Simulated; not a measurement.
Starting structure of a cell relaxation (symmetry kept):

```
Mg As
1.0
     4.26400    0.00000    0.00000
    -2.13200    3.69273    0.00000
     0.00000    0.00000    6.73800
Mg As
3 2
Direct
  0.00000 0.00000 0.00000
  0.33333 0.66667 0.63500
  0.66667 0.33333 0.36500
  0.33333 0.66667 0.23500
  0.66667 0.33333 0.76500
```

Method: DFT r2SCAN, scalar-relativistic, plane waves, PAW.

Plane waves to 500 eV, a k mesh through Γ of 9×9×4 on the computed 5-atom cell and Gaussian smearing (0.02 eV); no spin polarisation.

What does it relax to?

The volume goes down by 0.04 Å³/atom to 21.18 Å³/atom, and the energy falls by 2.9 meV/atom. Final structure:
```
CELL_PARAMETERS angstrom
4.26034 0.00000 0.00000
-2.13017 3.68956 0.00000
0.00000 0.00000 6.73695
ATOMIC_POSITIONS crystal
Mg 0.00000 0.00000 0.00000
Mg 0.33333 0.66667 0.64200
Mg 0.66667 0.33333 0.35800
As 0.33333 0.66667 0.23308
As 0.66667 0.33333 0.76692
```

Course of the relaxation (steps run on the plane waves of an earlier cell, and the basis is chosen afresh near the end, so energy and pressure can step there; trial steps that raised the energy were taken back; energies are free energies):

| step | E − E_final (meV/atom) | largest force component (eV/Å) | P (GPa) | V (Å³/atom) |
| --- | --- | --- | --- | --- |
| 1 | 2.9 | 0.284 | -0.01 | 21.22 |
| 2 | 0.8 | 0.093 | -0.10 | 21.16 |
| 3 | 0.0 | 0.011 | -0.10 | 21.20 |
| 4 | 0.0 | 0.006 | -0.04 | 21.19 |
| 5 | 0.0 | 0.001 | -0.01 | 21.18 |
| 6 | 0.0 | 0.001 | -0.01 | 21.18 |

Cost: 1 run of about 1.2 core-minutes, on Intel Xeon Platinum 8488C (Sapphire Rapids) (shared hosts).